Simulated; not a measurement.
**Rh: relaxing cell and atoms and elastic constants**

The task, for Rh: 2 runs in a chain (relaxing cell and atoms and elastic constants).

Program: an electronic-structure code. Level of theory: DFT PBE, scalar-relativistic, plane waves, PAW. These are calculated values, not measurements.

**Measured values to compare with.**

From “Thermal equation of state of rhodium characterized by XRD in a resistively heated diamond anvil cell”, 2024, pmc:11535440, for a bulk crystal of Rh: bulk modulus 264 ± 1 GPa.

From “Strong-coupling superconductivity of SrIr2 and SrRh2: Phonon engineering of metallic Ir and Rh”, 2021, arxiv:2108.03692, for a bulk crystal of Rh: lattice constant a 3.803 Å.

The runs below are set against these values where they give the same quantity.

## (1) Starting point

It takes space group Fm-3m (No. 225, cubic). The conventional cell has a = 3.800 Å, b = 3.800 Å, c = 3.800 Å, α = 90.00°, β = 90.00°, γ = 90.00°. Rh (site symmetry m-3m) has 12 Rh at 2.69 Å as nearest neighbours.

Coordinates:

```
CELL_PARAMETERS angstrom
0.00000 1.90000 1.90000
1.90000 0.00000 1.90000
1.90000 1.90000 0.00000
ATOMIC_POSITIONS crystal
Rh 0.00000 0.00000 0.00000
```

## (2) Relaxing cell and atoms: Rh, no spin

Input file input.yaml:

```yaml
crystal:
  lattice:
    - [0.0, 1.9, 1.9]
    - [1.9, 0.0, 1.9]
    - [1.9, 1.9, 0.0]
  atoms:
    - { symbol: Rh, position: [0.0, 0.0, 0.0] }
scf:
  occupations: { method: gaussian, width: 0.1 }
output:
  forces: true
  stress: true
  eigenvalues: true
  write_density: true
  write_potential: true
  elf: true
  volumetric_format: npy
kpoints:
  mp_grid: { grid: [48, 48, 48] }
hamiltonian:
  xc: pbe
relax:
  f_tol: 0.003
  max_steps: 60
  cell: { stress_tol: 0.02 }
```

Started as:

```
dft run input.yaml --threads 8 --pin off --max-ram 24576MiB --backend cpu --events-out ev --progress --plain --runs-dir out
```

What it wrote:

```text
Warning: RAYON_NUM_THREADS=8 ignored (pool sized by the plan → 8); use --threads N
Engine: dft, aarch64-unknown-linux-gnu
Pseudopotentials: kind: paw
Pseudopotential: Rh, paw, valence charge 17, recommended cutoff 420 eV (normal), Rh.paw
Functional definition: PBE
  parameter kappa = 0.804
  parameter beta = 0.06672455060314922
  exchange = pbe_x(kappa = kappa, mu = beta*pi^2/3)
  correlation = pbe_c(beta = beta)
Crystal: 1 atoms, lattice volume = 13.718 Å³
Basis set: ecut = 420 eV, 283 PW (Γ), exchange–correlation on 36×36×36 points (8 copies of the dense FFT grid, shifted against one another)
Bands: 13, of which v1, the nominal top of the filled ones, is band 9 counted from 1 (8 counted from 0)
Symmetry: 48 space group operations
Space group: Fm-3m (ITA 225), of the structure as read, at distance tolerance 2.4e-5 Å
k-points: 2769 of 110592
Non-local potential: Rh, projectors of the file, l = 0: 3, l = 1: 2, l = 2: 2, l = 3: 1
PAW form: soft (Blöchl's): semilocal exchange-correlation on the pseudo side does not see the compensation charge
PAW one-centre angular grid: Rh, 590 points (default); XC on 64 Gauss nodes
Initial density: superposition of atomic densities (neutral atoms: chi_scale 0, normalization atom), corrected by the library's trained network
Initial wavefunctions: pseudopotential atomic-orbital guess
Functional: x = pbe(κ = 0.804, μ = 0.2195149727645171), c = pbe(β = 0.06672455060314922)
SCF iter   1: F=—  HF=-6402.885805 eV  |F-HF|=—  |Δ(HF+E_count)|=         —  Δρ=2.82e-3  dr2=3.20e-4  ethr=1.77e-3  ⟨swp⟩=4.9  Hψ=199180  notcnv=0
preconditioner: auto → none  [metal: Δε(μ)=0.001 eV  Ē_g=14.040 eV  σ=0.100 eV  W_gap=0.01  n_scr=0 (ndim 8)  ℏωp=30.1 eV  f_vac=0.000  D(μ)=1.27/eV (n_scr^D=14)]
SCF iter   2: F=—  HF=-6402.885956 eV  |F-HF|=—  |Δ(HF+E_count)|=   1.51e-4  Δρ=1.45e-3  dr2=6.13e-5  ethr=1.88e-6  ⟨swp⟩=2.8  Hψ=81949  notcnv=0
SCF iter   3: F=—  HF=-6402.885986 eV  |F-HF|=—  |Δ(HF+E_count)|=   2.98e-5  Δρ=7.25e-4  dr2=1.30e-5  ethr=3.60e-7  ⟨swp⟩=2.1  Hψ=48782  notcnv=0
SCF iter   4: F=—  HF=-6402.886003 eV  |F-HF|=—  |Δ(HF+E_count)|=   1.72e-5  Δρ=6.36e-5  dr2=2.25e-7  ethr=7.65e-8  ⟨swp⟩=2.3  Hψ=51443  notcnv=0
iter 5 did not close the SCF: its close was put off for the readings that it lacked (scf_convergence_deferred on its scf_iter line)
SCF iter   5: F=-6402.886003 eV  HF=-6402.886003 eV  |F-HF|=3.10e-9  |Δ(HF+E_count)|=   4.11e-8  Δρ=1.21e-5  dr2=4.34e-9  ethr=1.32e-9  ⟨swp⟩=2.4  Hψ=52667  notcnv=0
SCF iter   6: F=-6402.886003 eV  HF=-6402.886003 eV  |F-HF|=2.14e-10  |Δ(HF+E_count)|=   2.70e-9  Δρ=2.27e-6  dr2=3.78e-10  ethr=2.55e-11  ⟨swp⟩=4.9  Hψ=189059  notcnv=0
SCF 1 converged in 6 iterations: F = -6402.886003 eV  dr2 = 3.78e-10
relax step   1: F+E_penalty+E_count = -6402.88600286 eV  Δ(F+E_penalty+E_count) = +0.000e0 eV  max|allowed force component| = 0.000e0 eV/Å  Δτ_max = 0.0000 Å  P = +6.439 GPa  Ω = 13.718 Å³  (6 SCF iters, dr2 threshold 1.00e-7 eV, accepted)
Crystal: 1 atoms, lattice volume = 14.299 Å³
Initial density: handed on by an earlier stage of this run
Initial wavefunctions: those handed on with the density
iter 1 solved again at ethr=1.04e-5 eV; its pass at ethr=3.10e-3 eV (dr2=1.77e-3 eV) is discarded
SCF iter   1: F=—  HF=-6402.888951 eV  |F-HF|=—  |Δ(HF+E_count)|=         —  Δρ=4.12e-3  dr2=2.25e-3  ethr=1.04e-5  ⟨swp⟩=1.1  Hψ=244264  notcnv=0
preconditioner: auto → none  [metal: Δε(μ)=0.000 eV  Ē_g=13.598 eV  σ=0.100 eV  W_gap=0.00  n_scr=0 (ndim 8)  ℏωp=29.5 eV  f_vac=0.000  D(μ)=1.37/eV (n_scr^D=14)]
SCF iter   2: F=—  HF=-6402.888509 eV  |F-HF|=—  |Δ(HF+E_count)|=   4.41e-4  Δρ=2.06e-3  dr2=2.82e-4  ethr=1.04e-5  ⟨swp⟩=2.2  Hψ=51498  notcnv=0
SCF iter   3: F=—  HF=-6402.888451 eV  |F-HF|=—  |Δ(HF+E_count)|=   5.83e-5  Δρ=8.36e-4  dr2=3.31e-5  ethr=1.66e-6  ⟨swp⟩=2.6  Hψ=54120  notcnv=0
SCF iter   4: F=—  HF=-6402.888462 eV  |F-HF|=—  |Δ(HF+E_count)|=   1.09e-5  Δρ=7.04e-5  dr2=1.78e-7  ethr=1.95e-7  ⟨swp⟩=1.0  Hψ=35997  notcnv=0
SCF iter   5: F=-6402.888462 eV  HF=-6402.888462 eV  |F-HF|=3.49e-10  |Δ(HF+E_count)|=   2.55e-7  Δρ=9.17e-6  dr2=2.00e-9  ethr=5.88e-10  ⟨swp⟩=7.6  Hψ=200065  notcnv=0
SCF 2 converged in 5 iterations: F = -6402.888462 eV  dr2 = 2.00e-9
relax step   2: F+E_penalty+E_count = -6402.88846224 eV  Δ(F+E_penalty+E_count) = -2.459e-3 eV  max|allowed force component| = 0.000e0 eV/Å  Δτ_max = 0.0000 Å  P = -4.398 GPa  Ω = 14.299 Å³  energy of the carried Pulay correction = -4.103e-4 eV  (5 SCF iters, dr2 threshold 1.00e-7 eV, accepted)
Crystal: 1 atoms, lattice volume = 14.057 Å³
iter 1 solved again at ethr=2.49e-6 eV; its pass at ethr=3.10e-3 eV (dr2=4.24e-4 eV) is discarded
SCF iter   1: F=—  HF=-6402.892258 eV  |F-HF|=—  |Δ(HF+E_count)|=         —  Δρ=1.73e-3  dr2=3.84e-4  ethr=2.49e-6  ⟨swp⟩=1.3  Hψ=242651  notcnv=0
preconditioner: auto → none  [metal: Δε(μ)=0.001 eV  Ē_g=13.766 eV  σ=0.100 eV  W_gap=0.00  n_scr=0 (ndim 8)  ℏωp=29.7 eV  f_vac=0.000  D(μ)=1.32/eV (n_scr^D=14)]
SCF iter   2: F=—  HF=-6402.892179 eV  |F-HF|=—  |Δ(HF+E_count)|=   7.82e-5  Δρ=8.39e-4  dr2=4.53e-5  ethr=2.26e-6  ⟨swp⟩=2.1  Hψ=49409  notcnv=0
SCF iter   3: F=—  HF=-6402.892171 eV  |F-HF|=—  |Δ(HF+E_count)|=   8.72e-6  Δρ=3.39e-4  dr2=5.30e-6  ethr=2.67e-7  ⟨swp⟩=2.7  Hψ=54823  notcnv=0
SCF iter   4: F=-6402.892172 eV  HF=-6402.892172 eV  |F-HF|=2.39e-8  |Δ(HF+E_count)|=   1.27e-6  Δρ=2.87e-5  dr2=2.61e-8  ethr=5.88e-10  ⟨swp⟩=6.4  Hψ=195679  notcnv=0
SCF 3 converged in 4 iterations: F = -6402.892172 eV  dr2 = 2.61e-8
relax step   3: F+E_penalty+E_count = -6402.89217197 eV  Δ(F+E_penalty+E_count) = -3.710e-3 eV  max|allowed force component| = 0.000e0 eV/Å  Δτ_max = 0.0000 Å  P = -0.223 GPa  Ω = 14.057 Å³  energy of the carried Pulay correction = -2.418e-4 eV  (4 SCF iters, dr2 threshold 1.00e-7 eV, accepted)
Crystal: 1 atoms, lattice volume = 14.045 Å³
iter 1 solved again at ethr=6.37e-9 eV; its pass at ethr=3.10e-3 eV (dr2=1.08e-6 eV) is discarded
SCF iter   1: F=—  HF=-6402.892188 eV  |F-HF|=—  |Δ(HF+E_count)|=         —  Δρ=1.04e-4  dr2=1.14e-6  ethr=6.37e-9  ⟨swp⟩=2.0  Hψ=233105  notcnv=0
preconditioner: auto → none  [metal: Δε(μ)=0.000 eV  Ē_g=13.780 eV  σ=0.100 eV  W_gap=0.00  n_scr=0 (ndim 8)  ℏωp=29.7 eV  f_vac=0.000  D(μ)=1.32/eV (n_scr^D=14)]
SCF iter   2: F=—  HF=-6402.892189 eV  |F-HF|=—  |Δ(HF+E_count)|=   1.75e-6  Δρ=5.47e-5  dr2=1.55e-7  ethr=6.37e-9  ⟨swp⟩=2.1  Hψ=49273  notcnv=0
SCF iter   3: F=-6402.892189 eV  HF=-6402.892189 eV  |F-HF|=1.17e-8  |Δ(HF+E_count)|=   8.16e-9  Δρ=2.46e-5  dr2=2.64e-8  ethr=5.88e-10  ⟨swp⟩=7.0  Hψ=179138  notcnv=0
SCF 4 converged in 3 iterations: F = -6402.892189 eV  dr2 = 2.64e-8
relax step   4: F+E_penalty+E_count = -6402.89218942 eV  Δ(F+E_penalty+E_count) = -1.745e-5 eV  max|allowed force component| = 0.000e0 eV/Å  Δτ_max = 0.0000 Å  P = +0.008 GPa  Ω = 14.045 Å³  energy of the carried Pulay correction = -2.328e-4 eV  (3 SCF iters, dr2 threshold 1.00e-7 eV, accepted)
Basis set: ecut = 420 eV, 283 PW (Γ), exchange–correlation on 40×40×40 points (8 copies of the dense FFT grid, shifted against one another)
Initial wavefunctions: pseudopotential atomic-orbital guess (no wavefunctions were taken with the density)
iter 1 solved again at ethr=1.25e-8 eV; its pass at ethr=3.10e-3 eV (dr2=2.13e-6 eV) is discarded
SCF iter   1: F=—  HF=-6402.892403 eV  |F-HF|=—  |Δ(HF+E_count)|=         —  Δρ=2.02e-4  dr2=2.05e-7  ethr=1.25e-8  ⟨swp⟩=3.2  Hψ=301353  notcnv=0
preconditioner: auto → none  [metal: Δε(μ)=0.001 eV  Ē_g=13.781 eV  σ=0.100 eV  W_gap=0.00  n_scr=0 (ndim 8)  ℏωp=29.7 eV  f_vac=0.000  D(μ)=1.32/eV (n_scr^D=14)]
SCF iter   2: F=—  HF=-6402.892411 eV  |F-HF|=—  |Δ(HF+E_count)|=   8.43e-6  Δρ=1.01e-4  dr2=4.82e-8  ethr=1.21e-9  ⟨swp⟩=2.0  Hψ=59698  notcnv=0
SCF iter   3: F=—  HF=-6402.892414 eV  |F-HF|=—  |Δ(HF+E_count)|=   2.90e-6  Δρ=2.02e-5  dr2=1.67e-8  ethr=2.83e-10  ⟨swp⟩=2.1  Hψ=46270  notcnv=0
SCF iter   4: F=—  HF=-6402.892414 eV  |F-HF|=—  |Δ(HF+E_count)|=   8.43e-8  Δρ=1.75e-6  dr2=1.17e-10  ethr=9.83e-11  ⟨swp⟩=2.4  Hψ=53561  notcnv=0
SCF iter   5: F=-6402.892414 eV  HF=-6402.892414 eV  |F-HF|=0.00e0  |Δ(HF+E_count)|=  6.00e-11  Δρ=1.52e-7  dr2=7.53e-13  ethr=1.00e-12  ⟨swp⟩=3.9  Hψ=154242  notcnv=0
SCF 5 converged in 5 iterations: F = -6402.892414 eV  dr2 = 7.53e-13
relax step   5: F+E_penalty+E_count = -6402.89241423 eV  Δ(F+E_penalty+E_count) = -2.248e-4 eV  max|allowed force component| = 0.000e0 eV/Å  Δτ_max = 0.0000 Å  P = +0.003 GPa  Ω = 14.045 Å³  stress off target by 3.22e-3 GPa  SCF on the basis re-selected at this cell (its energy is not comparable with the rows above)  (5 SCF iters)
basis re-selected at this cell: Δ(F+E_penalty+E_count) = -2.248e-4 eV, ΔP = -0.005 GPa vs the last step (what re-selecting the basis moved, of the pressure what is left beyond the Pulay correction that the steps carried, after the strain that the cell walked since its last selection, with what the two solves' SCF thresholds leave and, on support functions, any second-order correction that the steps lacked; it is no measure of the basis error at this ecutwfc). The dense FFT grid was sized anew with the basis: this SCF ran on 20×20×20 points, the steps before it on 18×18×18, so part of this shift can come from that change (see relax.cell in the input reference). This SCF's stress stands 3.22e-3 GPa from its target on what of the cell is left free (relax.cell.stress_tol is 2.00e-2 GPa) and its largest allowed force component is 0.00e0 eV/Å (relax.f_tol is 3.00e-3 eV/Å): within both
SCF converged after 5 iterations
Free energy (F): -6402.892414 eV
Harris-Foulkes:  -6402.892414 eV  (|F-HF|=0.00e0)
Internal energy: -6402.885805 eV  (E = F + TS)
E sigma→0 (E₀):  -6402.889110 eV
Entropy (-TS):   -0.006609 eV (-6.609 meV/atom)
Fermi energy:    21.784720 eV
--- Per-component energies (eV) ---
  E_band       = -94.164200
  E_kinetic    = 572.809270
  E_local      = -1589.326327  (includes V_loc(G=0)·N_el)
  E_nonlocal   = 354.523888
  E_hartree    = 558.611858
  E_xc         = -221.766936
  E_vxc        = -278.389781  (∫ρ·V_xc dr)
  E_paw        = -3586.851770  (= ΣΔE_a)
  E_vpaw       = -271.005861  (= ΣTr[D̂ρ^β])
  E_aug_tail   = 0.000884  (compensation charges beyond the density's cutoff)
  E_ewald      = -2490.886671
  E_smearing   = -0.006609  (= −TS)
  E_closure    = -0.000000  (closes the sum)
  Σ components = -6402.892414   (vs F -6402.892414, Δ=0.00e0)
--- Forces (eV/Å), atoms counted from 1 ---
  atom   1  Rh    -0.00000000     0.00000000    -0.00000000
  max |Σ_I F_I| component: 4.93e-32 eV/Å
--- Stress (GPa, compression-positive) ---
        0.003219      -0.000000      -0.000000
       -0.000000       0.003219      -0.000000
       -0.000000      -0.000000       0.003219
  P = ⅓ Tr σ = 0.0032 GPa (0.032 kbar)
--- Band table (eV; the first three rows and the last of 2769) ---
  k-point 0: bands = ["-57.0303", "-24.5250", "-24.5250", "-24.5250", "13.9790", "18.8056", "18.8056", "18.8056", "20.8227", "20.8227", "37.6079", "42.8306", "42.8306"]
  k-point 1: bands = ["-57.0299", "-24.5280", "-24.5254", "-24.5254", "13.9963", "18.7979", "18.8125", "18.8125", "20.8188", "20.8188", "37.6326", "42.7277", "42.8551"]
  k-point 2: bands = ["-57.0286", "-24.5370", "-24.5266", "-24.5266", "14.0480", "18.7751", "18.8327", "18.8327", "20.8075", "20.8075", "37.7054", "42.4421", "42.9285"]
  k-point 2768: bands = ["-56.8933", "-24.9735", "-24.9735", "-24.7826", "16.9275", "18.1031", "18.1031", "20.6259", "22.7404", "31.2525", "31.2525", "32.8173", "34.2315"]
--- Relaxed structure (4 steps of the walk, 4 accepted, 1 SCFs on fresh bases) ---
  F+E_penalty+E_count = -6402.89241423 eV   max|allowed force component| = 0.000e0 eV/Å   (the final SCF, on the basis selected at the relaxed cell)
  cell:  # Å, volume = 14.0448 Å³
    - [3.821529024671688e-35, 1.914969925990537, 1.914969925990537]
    - [1.914969925990537, -2.5476860164477963e-35, 1.914969925990537]
    - [1.914969925990537, 1.914969925990537, -1.1464587074015081e-34]
  atoms:
    - { symbol: Rh, position: [0.0, 0.0, 0.0] }
```

Wall time 25 s (8 threads of Arm Neoverse V1, shared host); peak memory 0.91 GiB.

Step by step:

```csv
step,E - E(step 1) (eV/cell),largest force component (eV/Å),pressure (GPa),volume (Å³)
1,0.0000,0.0000,6.44,13.72
2,-0.0025,0.0000,-4.40,14.30
3,-0.0062,0.0000,-0.22,14.06
4,-0.0062,0.0000,0.01,14.04
5,-0.0064,0.0000,0.00,14.04
```

Step 1 is the start. Step 5 repeats the geometry before it on a plane-wave basis chosen anew for that cell, so its energy need not be comparable with the rows above.

Lengths and angles in the start's conventional setting:

|  | before | after | change |
| --- | --- | --- | --- |
| a (Å) | 3.800 | 3.830 | +0.8 % |
| b (Å) | 3.800 | 3.830 | +0.8 % |
| c (Å) | 3.800 | 3.830 | +0.8 % |
| volume (Å³/atom) | 13.72 | 14.04 | +2.4 % |
| shortest distance (Å) | 2.687 | 2.708 | +0.8 % |
| space group (0.01 Å) | Fm-3m | Fm-3m | same |

Forces and stress were held to the start's 48 operations: a distortion of lower symmetry was not tested.

The maps below are laid out on this run's own conventional cell (a, b, c = 3.830, 3.830, 3.830 Å).

Density in a lattice plane of the grid's cell (edges 3.83 and 3.83 Å, at 0.000 of the third edge), which holds Rh.

Ten even steps from '0' (0.15 e/Å³) to '9' (15.12 e/Å³):
```
886421000000000000012468
654310000000000000001345
332100000000000000000123
110000000000000000000001
000000000000000000000000
000000000001110000000000
000000000123332100000000
000000001345654310000000
000000012468886421000000
000000012579997521000000
000000012468886421000000
000000001345654310000000
000000000123332100000000
000000000001110000000000
000000000000000000000000
110000000000000000000001
332100000000000000000123
654310000000000000001345
886421000000000000012468
997521000000000000012579
```
Columns run along the first of these edges and rows up along the second, over one cell in 24 and 20 even steps from the bottom left corner. Atoms in the plane (fractional): Rh at (0.00, 0.00), Rh at (0.50, 0.50).

ELF in the same plane.

Values, 12 rows by 12 columns:
```
0.77 0.73 0.55 0.27 0.21 0.20 0.19 0.20 0.21 0.27 0.55 0.73
0.65 0.55 0.35 0.23 0.24 0.21 0.20 0.21 0.24 0.24 0.35 0.55
0.32 0.27 0.23 0.27 0.23 0.27 0.32 0.27 0.24 0.27 0.24 0.27
0.20 0.21 0.24 0.23 0.35 0.55 0.65 0.55 0.35 0.24 0.24 0.21
0.19 0.20 0.21 0.27 0.55 0.73 0.77 0.73 0.55 0.27 0.21 0.20
0.18 0.19 0.20 0.32 0.65 0.77 0.77 0.77 0.65 0.32 0.20 0.19
0.19 0.20 0.21 0.27 0.55 0.73 0.77 0.73 0.55 0.27 0.21 0.20
0.20 0.21 0.24 0.24 0.35 0.55 0.65 0.55 0.35 0.23 0.24 0.21
0.32 0.27 0.24 0.27 0.24 0.27 0.32 0.27 0.23 0.27 0.23 0.27
0.65 0.55 0.35 0.24 0.24 0.21 0.20 0.21 0.24 0.23 0.35 0.55
0.77 0.73 0.55 0.27 0.21 0.20 0.19 0.20 0.21 0.27 0.55 0.73
0.77 0.77 0.65 0.32 0.20 0.19 0.18 0.19 0.20 0.32 0.65 0.77
```
Columns run along the first of these edges and rows up along the second, over one cell in 12 and 12 even steps from the bottom left corner. Atoms in the plane (fractional): Rh at (0.00, 0.00), Rh at (0.50, 0.50).

Both are smooth fields of the valence electrons: close to the nuclei they are not physical.

[end of part 1 of 2]
